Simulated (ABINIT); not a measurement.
The system is TiAs.

```
As Ti
1.0
     3.68019    0.00000    0.00000
    -1.84009    3.18714    0.00000
     0.00000    0.00000    6.02367
As Ti
2 2
Direct
  0.33333 0.66667 0.25000
  0.66667 0.33333 0.75000
  0.00000 0.00000 0.00000
  0.00000 0.00000 0.50000
```

The cell is a database's computed one.

| Item | Value |
| --- | --- |
| Program | ABINIT 10.8.3 (patched build) |
| Task | relaxation of cell and atoms |
| Functional | LDA |
| Potentials or basis | JTH PAW LDA v2.0 |
| Cutoff | 408 eV |
| k mesh | 8 × 8 × 5 |
| Occupations | fermi-dirac, width 0.05 eV |
| Spin | no spin polarisation |

At the start: pressure -6.5 GPa; volume 17.66 Å³/atom.

Question: Where does the relaxation end?

Answer: Over 6 steps the energy falls by 22.8 meV/atom and the volume is 16.67 Å³/atom (-5.6 %); space group P6_3/mmc (No. 194, to 0.05 Å).

Step by step:
| step | energy change (eV) | largest force (eV/Å) | pressure (GPa) | volume (Å³) |
| --- | --- | --- | --- | --- |
| 1 | 0.0000 | 0.0000 | -6.49 | 70.65 |
| 2 | -0.0474 | 0.0000 | -4.24 | 69.26 |
| 3 | -0.0833 | 0.0000 | 0.44 | 66.71 |
| 4 | -0.0860 | 0.0000 | 0.25 | 66.76 |
| 5 | -0.0912 | 0.0000 | 0.02 | 66.67 |
| 6 | -0.0912 | 0.0000 | 0.00 | 66.67 |

Final structure:
```yaml
crystal:
  lattice:
    - [3.56306, 0.00000, 0.00000]
    - [-1.78153, 3.08570, 0.00000]
    - [0.00000, 0.00000, 6.06375]
  atoms:
    - { symbol: As, position: [0.33333, 0.66667, 0.25000] }
    - { symbol: As, position: [0.66667, 0.33333, 0.75000] }
    - { symbol: Ti, position: [0.00000, 0.00000, 0.00000] }
    - { symbol: Ti, position: [0.00000, 0.00000, 0.50000] }
```

Timing: the LDA cell relaxation behind this (4 atoms in its input) took 6.4 min of wall time on one thread of Arm Neoverse V2. The command was `abinit run.abi > log 2>&1`. The host was shared with other jobs.
